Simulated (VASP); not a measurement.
# MgSe (F-43m) in VASP: further runs

The runs below take MgSe through single point, with PBE, r2SCAN.

Everything below comes from runs of VASP 6.6.1. Logs are shortened: lines on timing, memory, paths and dates and some standing lists are left out, and cuts for length are marked.

### Step 1. The cell of the first run

It takes space group F-43m (No. 216, cubic). Conventional cell: a = 5.756 Å, b = 5.756 Å, c = 5.756 Å, α = 90.00°, β = 90.00°, γ = 90.00°. Around Mg (site symmetry -43m) lie 4 Se at 2.49 Å. Around Se (site symmetry -43m) lie 4 Mg at 2.49 Å.

The cell comes from a database or a generator and needn't be the stable form of this composition.

### Step 2. Single point, PBE (hydrostatic strain -3.2%)

Contents of INCAR:

```
SYSTEM = MgSe
ALGO = Normal
EDIFF = 1E-6
ENCUT = 520
GGA = PE
ISIF = 2
ISMEAR = -1
LASPH = .True.
LCHARG = .False.
LREAL = .False.
LWAVE = .False.
NBANDS = 11
NELM = 100
PREC = Accurate
SIGMA = 0.02
```

Contents of KPOINTS:

```
k-points
0
Gamma
  8 8 8
  0 0 0
```

Contents of POSCAR:

```
MgSe
1.0
    0.0000000000      2.8777926410      2.8777926410
    2.8777926410      0.0000000000      2.8777926410
    2.8777926410      2.8777926410      0.0000000000
Mg Se
1 1
Direct
    0.0000000000      0.0000000000      0.0000000000
    0.2500000000      0.2500000000      0.2500000000
```

Potentials or basis: VASP PAW PBE potentials, release 64 (Mg, Se).

Launch:

```bash
$ cat potpaw_PBE.64/Mg/POTCAR potpaw_PBE.64/Se/POTCAR > POTCAR
$ mpirun -np 1 vasp_std > vasp.out
```

OUTCAR:

```text
SYSTEM = MgSe
   EDIFF = 1E-6
   ENCUT = 520
   GGA = PE
   ISIF = 2
   ISMEAR = -1
   LASPH = .True.
   LREAL = .False.
   NELM = 100
   PREC = Accurate

 ion  position               nearest neighbor table
   1  0.000  0.000  0.000-   2 2.49   2 2.49   2 2.49   2 2.49
   2  0.250  0.250  0.250-   1 2.49   1 2.49   1 2.49   1 2.49

  LATTYP: Found a face centered cubic cell.
 ALAT       =     5.7555852820

  Lattice vectors:

 A1 = (   0.0000000000,   2.8777926410,   2.8777926410)
 A2 = (   2.8777926410,   0.0000000000,   2.8777926410)
 A3 = (   2.8777926410,   2.8777926410,   0.0000000000)

Analysis of symmetry for initial positions (statically):
=====================================================================
 Subroutine PRICEL returns:
 Original cell was already a primitive cell.

 Routine SETGRP: Setting up the symmetry group for a
 face centered cubic supercell.

 Subroutine GETGRP returns: Found 24 space group operations
 (whereof 24 operations were pure point group operations)
 out of a pool of 48 trial point group operations.

The static configuration has the point symmetry T_d .

Analysis of symmetry for dynamics (positions and initial velocities):
=====================================================================
 Subroutine PRICEL returns:
 Original cell was already a primitive cell.

 Routine SETGRP: Setting up the symmetry group for a
 face centered cubic supercell.

 Subroutine GETGRP returns: Found 24 space group operations
 (whereof 24 operations were pure point group operations)
 out of a pool of 48 trial point group operations.

The dynamic configuration has the point symmetry T_d .

 Subroutine INISYM returns: Found 24 space group operations
 (whereof 24 operations are pure point group operations),
 and found     1 'primitive' translations

----------------------------------------------------------------------------------------

                                     Primitive cell

  volume of cell :      47.6660

  direct lattice vectors                    reciprocal lattice vectors
     0.000000000  2.877792641  2.877792641    -0.173744276  0.173744276  0.173744276
     2.877792641  0.000000000  2.877792641     0.173744276 -0.173744276  0.173744276
     2.877792641  2.877792641  0.000000000     0.173744276  0.173744276 -0.173744276

  length of vectors
     4.069813383  4.069813383  4.069813383     0.300933914  0.300933914  0.300933914

  position of ions in fractional coordinates (direct lattice)
     0.000000000  0.000000000  0.000000000
     0.250000000  0.250000000  0.250000000

  ion indices of the primitive-cell ions
   primitive index   ion index
                 1           1
[... 83 lines left out ...]
   PSTRESS=    0.0 pullay stress
   NELECT =       8.0000    total number of electrons
   NUPDOWN=      -1.0000    fix difference up-down
   EMIN   =  10.00;   EMAX   =-10.00  energy-range for DOS
   EFERMI =   0.00;   METHOD = LEGACY
   ISMEAR =    -1;   SIGMA  =   0.02  broadening in eV -4-tet -1-fermi 0-gaus
   EFERMI_NEDOS =   21; number of points for ismear=-14 and -15
   IALGO  =     38    algorithm
   IMIX   =      4    mixing-type and parameters
     AMIX     =   0.40;   BMIX     =  1.00
     AMIX_MAG =   1.60;   BMIX_MAG =  1.00
  volume/ion in A,a.u.               =      23.83       160.83
  Fermi-wavevector in a.u.,A,eV,Ry     =   0.903030  1.706479 11.095041  0.815462
  Thomas-Fermi vector in A             =   2.026305
   LORBIT       =      0    0 simple, 1 ext, 2 COOP (PROOUT), +10 PAW based schemes
   GGA     = PE    functional components
   LHFCALC =     F    Hartree Fock is set to
   AEXX    =    0.0000 exact exchange contribution
   IVDW    =     0    specifies the selected vdW correction
   LEPSILON=     F    determine dielectric tensor
   LRPA    =     F    only Hartree local field effects (RPA)
 non-spin polarized calculation
  energy-cutoff  :      520.00
  volume of cell :       47.67
 maximum number of plane-waves:      1304
   NGX = 15   NGY = 15   NGZ = 15

 number of electron       8.0000000 magnetization

 Free energy of the ion-electron system (eV)
  ---------------------------------------------------
  ext. energy  EPLUGINS =         0.00000000
  ---------------------------------------------------
  free energy    TOTEN  =        -7.39803959 eV

  energy without entropy =       -7.39803959  energy(sigma->0) =       -7.39803959

 E-fermi :   1.7453     XC(G=0):  -8.5599

 val. band max:        1.2762700890   @ k =   0.0000   0.0000   0.0000
 cond. band min:       4.3602541825   @ k =   0.0000   0.0000   0.0000
 fundamental gap:      3.0839840935
 Fermi energy:         1.7453388295

 k-point     1 :       0.0000    0.0000    0.0000
  band No.  band energies     occupation
      1     -10.6624      2.00000
      2       1.2763      2.00000
      3       1.2763      2.00000
      4       1.2763      2.00000
      5       4.3603      0.00000
      6       8.6395      0.00000
      7       8.6395      0.00000
      8       8.6395      0.00000
      9      11.8047      0.00000
     10      11.8047      0.00000
     11      13.6161      0.00000
[... 309 lines left out ...]
 k-point    24 :      -0.3750    0.2500    0.1250
  band No.  band energies     occupation
      1      -9.8482      2.00000
      2      -1.9177      2.00000
      3      -0.2792      2.00000
      4       0.4803      2.00000
      5       6.8893      0.00000
      6       7.3420      0.00000
      7       9.7452      0.00000
      8      10.0259      0.00000
      9      12.0411      0.00000
     10      13.6605      0.00000
     11      15.3812      0.00000

 [... further k-points ...]

------------------------ aborting loop because EDIFF is reached ----------------------------------------

  FORCE on cell =-STRESS in cart. coord.  units (eV):
  Direction    XX          YY          ZZ          XY          YZ          ZX
  --------------------------------------------------------------------------------------
  -------------------------------------------------------------------------------------
  Total        2.0977565      2.0977565      2.0977565     -0.0000000     -0.0000000      0.0000000
  in kB       70.5110479     70.5110479     70.5110479     -0.0000000     -0.0000000      0.0000000
  external PRESSURE =      70.5110479 kB  Pullay stress =       0.0000000 kB

 VOLUME and BASIS-vectors are now :
 -----------------------------------------------------------------------------
  energy-cutoff  :      520.00
  volume of cell :       47.67
      direct lattice vectors                 reciprocal lattice vectors
     0.000000000  2.877792641  2.877792641    -0.173744276  0.173744276  0.173744276
     2.877792641  0.000000000  2.877792641     0.173744276 -0.173744276  0.173744276
     2.877792641  2.877792641  0.000000000     0.173744276  0.173744276 -0.173744276

 POSITION                                       TOTAL-FORCE (eV/Angst)
 -----------------------------------------------------------------------------------
      0.00000      0.00000      0.00000         0.000000      0.000000      0.000000
      1.43890      1.43890      1.43890        -0.000000     -0.000000     -0.000000
 -----------------------------------------------------------------------------------
    total drift:                               -0.000000     -0.000000     -0.000000

  FREE ENERGIE OF THE ION-ELECTRON SYSTEM (eV)
  ---------------------------------------------------
  free  energy   TOTEN  =        -7.3980395904 eV

  energy  without entropy=       -7.3980395904  energy(sigma->0) =       -7.39803959
```

stdout:

```text
POSCAR found type information on POSCAR MgSe
 POSCAR found :  2 types and       2 ions
 scaLAPACK will be used
 LDA part: xc-table for (Slater+PW92), standard interpolation
 POSCAR, INCAR and KPOINTS ok, starting setup
 FFT: planning ... GRIDC
 FFT: planning ... GRID_SOFT
 FFT: planning ... GRID
 WAVECAR not read
 entering main loop
```

It took 14 s on 1 thread of Intel Xeon Platinum 8488C (Sapphire Rapids), shared host; peak memory 0.17 GiB.

Results:

| Property | Result |
| --- | --- |
| Free energy | -7.3980 eV |
| Pressure | 7.1 GPa |
| Band gap on the k mesh | 3.08 eV, direct |

Levels at points of the mesh, in eV from the valence-band top:
```csv
k point,band 2,band 3,band 4,band 5,band 6,band 7
"(0.00, 0.00, 0.00)",0.00,0.00,0.00,3.08,7.36,7.36
"(0.50, 0.00, 0.00)",-3.57,-0.40,-0.40,4.55,7.06,7.06
"(0.50, 0.50, 0.00)",-3.24,-1.24,-1.24,3.33,5.01,11.66
```

A k mesh can miss the band edges.

### Step 3. Single point, r2SCAN (biaxial_xy strain +2.4%)

Contents of POSCAR:

```
MgSe
1.0
    0.0000000000      3.0449056255      2.9735406500
    3.0449056255      0.0000000000      2.9735406500
    3.0449056255      3.0449056255      0.0000000000
Mg Se
1 1
Direct
    0.0000000000      0.0000000000      0.0000000000
    0.2500000000      0.2500000000      0.2500000000
```

Contents of INCAR.step1:

```
SYSTEM = MgSe
  ALGO = Normal
  EDIFF = 1E-4
  ENCUT = 520
  GGA = PE
  ISMEAR = 0
  LASPH = .TRUE.
  LCHARG = .FALSE.
  LREAL = .FALSE.
  LWAVE = .TRUE.
  NBANDS = 11
  NELM = 100
  PREC = Accurate
  SIGMA = 0.01
```

Contents of INCAR.step2:

```
SYSTEM = MgSe
  ALGO = Normal
  EDIFF = 1E-6
  ENCUT = 520
  ISIF = 2
  ISMEAR = 0
  ISTART = 1
  LASPH = .TRUE.
  LCHARG = .TRUE.
  LELF = .TRUE.
  LMIXTAU = .TRUE.
  LREAL = .FALSE.
  LVHAR = .TRUE.
  LWAVE = .FALSE.
  METAGGA = R2SCAN
  NBANDS = 11
  NELM = 100
  PREC = Accurate
  SIGMA = 0.01
```

Contents of KPOINTS:

```
k-points
0
G
  8 8 8
  0 0 0
```

Potentials or basis: VASP PAW PBE potentials, release 64 (Mg, Se).

Launch:

```bash
$ cat potpaw_PBE.64/Mg/POTCAR potpaw_PBE.64/Se/POTCAR > POTCAR
$ cp INCAR.step1 INCAR
$ mpirun -np 1 vasp_std > vasp.out
$ cp INCAR.step2 INCAR
$ mpirun -np 1 vasp_std > vasp.out
```

Wall time 80 s (1 thread of Intel Xeon Platinum 8488C (Sapphire Rapids), shared host); peak memory 0.2 GiB.

The run converged. Its results:

| Quantity | Value |
| --- | --- |
| Free energy | -21.3761 eV |
| Pressure | -2.3 GPa |
| Band gap on the k mesh | 3.06 eV, direct |

Stress tensor (GPa, compression positive):
```
-2.51  0.00  0.00
 0.00 -2.51  0.00
 0.00  0.00 -2.01
```

Levels at points of the mesh, in eV from the valence-band top:
```csv
k point,band 1,band 2,band 3,band 4,band 5,band 6,band 7,band 8
"(0.00, 0.00, 0.00)",-11.89,-0.06,-0.06,0.00,3.06,7.60,7.60,7.60
"(0.50, 0.00, 0.00)",-11.38,-3.08,-0.45,-0.33,4.69,7.31,7.52,8.55
"(0.50, 0.50, 0.00)",-11.19,-2.75,-1.17,-1.17,3.84,5.27,11.30,11.75
"(0.50, 0.00, 0.50)",-11.22,-2.86,-1.06,-1.06,3.89,5.45,11.05,11.61
```

Caveat: the PAW data sets were made with another functional, which shifts forces and pressure a little.
